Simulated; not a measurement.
Input for the program (plane-wave DFT, PAW):

```yaml
crystal:
  lattice:
    - [5.5339463041, 0.0, 0.0]
    - [0.0, 5.5339463041, 0.0]
    - [0.0, 0.0, 5.5339463041]
  atoms:
    - { symbol: Cs, position: [0.0, 0.0, 0.0] }
    - { symbol: Hg, position: [0.5, 0.5, 0.5] }
    - { symbol: Br, position: [0.0, 0.5, 0.5] }
    - { symbol: Br, position: [0.5, 0.0, 0.5] }
    - { symbol: Br, position: [0.5, 0.5, 0.0] }
basis:
  ecutwfc: 420
kpoints:
  mp_grid: { grid: [6, 6, 6] }
  band_path:
    path:
      - [[0.0, 0.0, 0.0], [0.0, 0.5, 0.0], [0.5, 0.5, 0.0], [0.0, 0.0, 0.0], [0.5, 0.5, 0.5], [0.0, 0.5, 0.0]]
      - [[0.5, 0.5, 0.5], [0.5, 0.5, 0.0]]
    npoints: 14
hamiltonian:
  xc: pbesol
scf:
  occupations: { method: gaussian, width: 0.1 }
  n_extra_bands: 12
output:
  forces: true
  stress: true
  eigenvalues: true
  populations: true
  dos: { projected: true, de: 0.02, nscf_kmesh: { grid: [9, 9, 9] } }
  bader: true
  write_density: true
  write_potential: true
  elf: true
  volumetric_format: npy
```

Launched with
```bash
dft run input.yaml --threads 1 --pin off --max-ram 2560MiB --backend cpu --events-out ev --progress --plain --runs-dir out
```

All numbers below come from an electronic-structure code, DFT PBEsol, scalar-relativistic, plane waves, PAW.

Part of what the program printed, abridged (final results; tables in files aren't shown):

```
SCF 1 converged in 7 iterations: F = -27468.271378 eV  dr2 = 9.91e-9
SCF converged after 7 iterations
Free energy (F): -27468.271378 eV
Harris-Foulkes:  -27468.271378 eV  (|F-HF|=4.30e-9)
Internal energy: -27468.266848 eV  (E = F + TS)
E sigma→0 (E₀):  -27468.269113 eV
Entropy (-TS):   -0.004530 eV (-0.906 meV/atom)
Fermi energy:    4.417864 eV
--- Per-component energies (eV) ---
  E_band       = -645.104736
  E_kinetic    = 1144.622174
  E_local      = -5204.260267  (includes V_loc(G=0)·N_el)
  E_nonlocal   = 320.998510
  E_hartree    = 2145.664443
  E_xc         = -1175.055543
  E_vxc        = -697.924033  (∫ρ·V_xc dr)
  E_paw        = -21393.046669  (= ΣΔE_a)
  E_vpaw       = -499.875541  (= ΣTr[D̂ρ^β])
  E_aug_tail   = 0.000889  (compensation charges beyond the density's cutoff)
  E_ewald      = -3307.940008
  E_core_change = 0.749622  (= ΣΔE_core)
  E_smearing   = -0.004530  (= −TS)
--- Forces (eV/Å), atoms counted from 1 ---
  atom   1  Cs     0.00000000     0.00000000     0.00000000
  atom   2  Hg     0.00000000     0.00000000     0.00000000
  atom   3  Br     0.00000000     0.00000000     0.00000000
  atom   4  Br     0.00000000     0.00000000     0.00000000
  atom   5  Br     0.00000000     0.00000000     0.00000000
--- Stress (GPa, compression-positive) ---
       -0.013053       0.000000       0.000000
        0.000000      -0.013053       0.000000
        0.000000       0.000000      -0.013053
  P = ⅓ Tr σ = -0.0131 GPa (-0.131 kbar)
--- Band table (eV; the first three rows and the last of 20) ---
  k-point 0: bands = ["-109.5926", "-58.0154", "-58.0154", "-58.0154", "-15.8009", "-9.8827", "-9.3678", "-9.3678", "-2.6374", "-2.6374", "-2.6374", "-1.4949", "-1.4949", "-1.4949", "-1.2618", "-1.2618", "0.9792", "0.9792", "0.9792", "2.9611", "2.9862", "2.9862", "2.9862", "3.2780", "3.2780", "3.2780", "8.5692", "9.2603", "9.2603", "10.4148", "10.4148", "10.4148", "14.0806", "14.0806", "14.0806", "14.8617", "14.8617"]
  k-point 1: bands = ["-109.5926", "-58.0154", "-58.0154", "-58.0154", "-15.8000", "-9.8501", "-9.3793", "-9.3669", "-2.6312", "-2.6312", "-2.6291", "-1.5595", "-1.5086", "-1.5086", "-1.4947", "-1.2617", "0.9542", "1.0068", "1.0068", "2.6453", "2.9309", "2.9717", "2.9717", "3.2409", "3.2409", "4.1641", "8.9142", "9.4832", "9.5369", "10.4928", "10.6703", "10.6703", "13.5560", "13.9578", "13.9578", "14.0198", "14.7207"]
  k-point 2: bands = ["-109.5926", "-58.0154", "-58.0154", "-58.0154", "-15.7982", "-9.7784", "-9.4072", "-9.3649", "-2.6188", "-2.6188", "-2.6143", "-2.0514", "-1.5349", "-1.5349", "-1.4941", "-1.2615", "0.9456", "1.0594", "1.0594", "2.3659", "2.8263", "2.9671", "2.9671", "3.1461", "3.1461", "5.7013", "9.7049", "10.1103", "10.1927", "10.6880", "11.3399", "11.3399", "12.1517", "12.8211", "13.7680", "13.7680", "13.7737"]
  k-point 19: bands = ["-109.5926", "-58.0154", "-58.0154", "-58.0154", "-15.7922", "-9.4200", "-9.4200", "-9.4200", "-2.7502", "-2.7502", "-2.7502", "-2.3369", "-2.3369", "-1.8885", "-1.5913", "-1.5913", "-1.5913", "2.4641", "2.4641", "2.4641", "3.6519", "3.6519", "3.6519", "4.4083", "4.4083", "8.7872", "8.7872", "8.7872", "9.4767", "10.0280", "11.3680", "11.3680", "11.3680", "12.1024", "12.1024", "14.0366", "14.0366"]
--- Löwdin populations: 5 sites ---
  site symbol q [e]
     0     Cs      8.3185
     1     Hg     18.9101
     2     Br      7.5057
     3     Br      7.5057
     4     Br      7.5057
  spilling = 0.005087 (of n_electrons = 50.000000)
--- Bader charges: 5 sites ---
  site symbol charge [e]  shift [e]
     0     Cs      0.8527     0.0000
     1     Hg      0.6048     0.0000
     2     Br     -0.4858     0.0000
     3     Br     -0.4858     0.0000
     4     Br     -0.4858     0.0000
  estimated error of the sums over rays = 3.5e-4 e
```

Self-consistency was reached.

Time: 51 s on 1 thread of Arm Neoverse V2 (shared host), peak memory 0.55 GiB.

Spin–orbit coupling is left out, which can shift energies with elements as heavy as these.